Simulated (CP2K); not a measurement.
## TiAu under changes of volume

One of the cells (17.228 Å³/atom); the others are scaled copies at fixed shape and fractional positions:

```
CELL_PARAMETERS angstrom
3.25400 0.00000 0.00000
0.00000 3.25400 0.00000
0.00000 0.00000 3.25400
ATOMIC_POSITIONS crystal
Au 0.00000 0.00000 0.00000
Ti 0.50000 0.50000 0.50000
```

Measurements of this composition are mostly on another form, of space group No. 51.

- Program: CP2K 2026.2
- Functional: LDA
- Potentials or basis: GTH_POTENTIALS Au GTH-PADE-q11, Ti GTH-PADE-q12; TZVP-MOLOPT-PBE-GTH basis
- Density cutoff: 6803 eV
- k mesh: 8 × 8 × 8
- Occupations: fermi-dirac, width 0.1 eV
- Spin: no spin polarisation

```tsv
volume (Å³/atom)	energy over the lowest point (meV/atom)	pressure (GPa)
16.194	0.60	2.4
16.538	0.00	-1.2
16.883	6.68	-4.4
17.228	19.82	-7.2
17.572	38.69	-9.7
17.917	62.60	-11.9
18.261	?	?
```

Question: What does the run at 18.261 Å³/atom give?

Answer: Energy over the lowest point 90.99 meV/atom; pressure -13.9 GPa.

Worked out: A Birch-Murnaghan fit of order 3 (a polynomial in V^(-2/3)) to the other rows has its minimum at 16.39 Å³/atom with B0 = V·E''(V) = 170 GPa and B' = 4.8. It gives 90.94 meV/atom at 18.261 Å³/atom, against the run's 90.99, and -dE/dV = -14.1 GPa, against -13.9.

Energies are extrapolated to zero smearing.

Caveats: with these potentials and basis sets, volumes of gold and of layered tellurides can stand 1.5 % and more from those of plane-wave programs; the basis of atomic orbitals isn't converged, which shifts pressures, moduli and gaps.

Run times: 7 timed runs behind this (LDA single point; inputs of 2 atoms) needed 39 to 73 s of wall time each (median 58 s), on one thread of AMD EPYC 9R45 (Zen 5). Launch command: `OMP_NUM_THREADS=1 cp2k.psmp -i tiau_eos.inp -o tiau_eos.out`. The hosts were shared with other jobs.
